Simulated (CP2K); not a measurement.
The system is BeCo.

```xyz
2
Lattice="2.6060 0.0000 0.0000 0.0000 2.6060 0.0000 0.0000 0.0000 2.6060" Properties=species:S:1:pos:R:3 pbc="T T T"
Co    1.3030    1.3030    1.3030
Be    0.0000    0.0000    0.0000
```

- Program: CP2K 2026.2
- Task: single point
- Functional: PBE
- Potentials or basis: POTENTIAL_UZH Co GTH-PBE-q17, Be GTH-PBE-q4; TZVP-MOLOPT-PBE-GTH basis
- Density cutoff: 11565 eV
- k mesh: 10 × 10 × 10
- Occupations: fermi-dirac, width 0.05 eV
- Spin: collinear spin, ferromagnetic start
- Starting moments: [2.0, 0.0] μB

On this cell: pressure -1.6 GPa; largest force zero by symmetry; net moment 0.50 μB per cell; site moments Co +0.55; Be -0.05 μB.

The same run follows on a disturbed copy (atoms moved at random, drawn with an rms of 0.05 Å):

```
Co Be
1.0
     2.60600    0.00000    0.00000
     0.00000    2.60600    0.00000
     0.00000    0.00000    2.60600
Co Be
1 1
Cartesian
  1.2954 1.3129 1.3238
  -0.0253 -0.0010 -0.0291
```

What changes?

The energy moves by +5.7 meV/atom; pressure -1.3 GPa; largest force 0.417 eV/Å; net moment 0.50 μB per cell; site moments Co +0.55; Be -0.05 μB.

Forces on the atoms (eV/Å):
```
Co  -0.123 -0.095 -0.387
Be   0.135  0.083  0.375
```

Stress tensor (GPa, compression positive):
```
-1.27  0.03  0.15
 0.03 -1.24  0.09
 0.15  0.09 -1.51
```

Caveats: the basis of atomic orbitals isn't converged, which shifts pressures, moduli and gaps.

Of two timed runs behind this (PBE single point; inputs of 2 atoms), the shorter took 3.7 min of wall time and the longer 8 min, on one thread of Arm Neoverse V1. Launch command: `OMP_NUM_THREADS=1 cp2k.psmp -i beco_scf.inp -o beco_scf.out`. The hosts were shared, so the times are rough.
